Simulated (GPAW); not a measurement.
Runs of GPAW 26.7.0 on GaP. It takes space group P6_3mc (No. 186, hexagonal). Conventional cell: a = 3.892 Å, b = 3.892 Å, c = 6.416 Å, α = 90.00°, β = 90.00°, γ = 120.00°. Ga (site symmetry 3m) has 4 P at 2.39 to 2.40 Å as nearest neighbours. P (site symmetry 3m) has 4 Ga at 2.39 to 2.40 Å as nearest neighbours. Measurements of this composition are mostly on another form, of space group No. 216.

```tsv
task	level	potentials or basis	cell	k mesh	smearing	response ecut	maxiter	response k mesh	response bands	kernels	mesh quality	gap on the mesh (eV)
dielectric tensor	LDA	the program's PAW data sets (release 1.2.1) made for this functional, pw	P6_3mc, 21.05 Å³/atom	7 × 7 × 4	fermi-dirac 0.001 eV	80 eV	150	10 × 10 × 5	48	["RPA"]	not flagged	1.14
dielectric tensor	LDA	the program's PAW data sets (release 1.2.1) made for this functional, pw	P6_3mc, 19.83 Å³/atom	7 × 7 × 4	fermi-dirac 0.001 eV	80 eV	150	10 × 10 × 5	48	["RPA"]	not flagged	(a)
dielectric tensor	LDA	the program's PAW data sets (release 1.2.1) made for this functional, pw	P6_3mc, 20.64 Å³/atom	7 × 7 × 4	fermi-dirac 0.001 eV	80 eV	150	10 × 10 × 5	48	["RPA"]	not flagged	(b)
single point	LDA	the program's PAW data sets (release 1.2.1) made for this functional, pw	P6_3mc, 20.24 Å³/atom	7 × 7 × 4	fermi-dirac 0.05 eV	-	120	-	-	-	not flagged	1.25
single point	PBE0	GPAW PAW data sets (gpaw-data 1.2.1), pw	P6_3mc, 20.24 Å³/atom	4 × 4 × 2	fermi-dirac 0.05 eV	-	60	-	-	-	coarse	2.90
```

Alike in all rows: no spin polarisation; cutoff (eV) 500.

Problem. Fill in the values left out.

Solution. (a) 1.30; (b) 1.19.

Caveats: some runs use coarse meshes; an odd mesh through Γ misses points on the zone boundary, where band edges often lie (some runs); the long-wavelength limit can be off by a per cent or two (some runs); the cutoff is short for stress and forces, so pressures can be off by a GPa or more (some runs); the data sets keep Ga 3d, Li 1s and Be 1s frozen, and some such compounds lay over 1.5 % in volume off other programs (some runs); exact exchange converges slowly with the k mesh, and this mesh is small (some runs); the PAW data sets were made with another functional, which shifts forces and pressure a little (some runs).

A k mesh can miss the band edges, and the runs leave out spin-orbit coupling on Ga.

Timing: 5 timed runs behind this (inputs of 4 atoms) took 18 s to 4.5 min of wall time each (median 2.2 min), on 1 to 4 threads or MPI ranks of Arm Neoverse V2 or Intel Xeon Platinum 8375C (Ice Lake). Of these: LDA single point, 18 s on one thread; PBE0 single point, 4.5 min on 4 MPI ranks. The times give a sense of scale, and aren't a controlled comparison. The hosts were shared, so the times are rough.
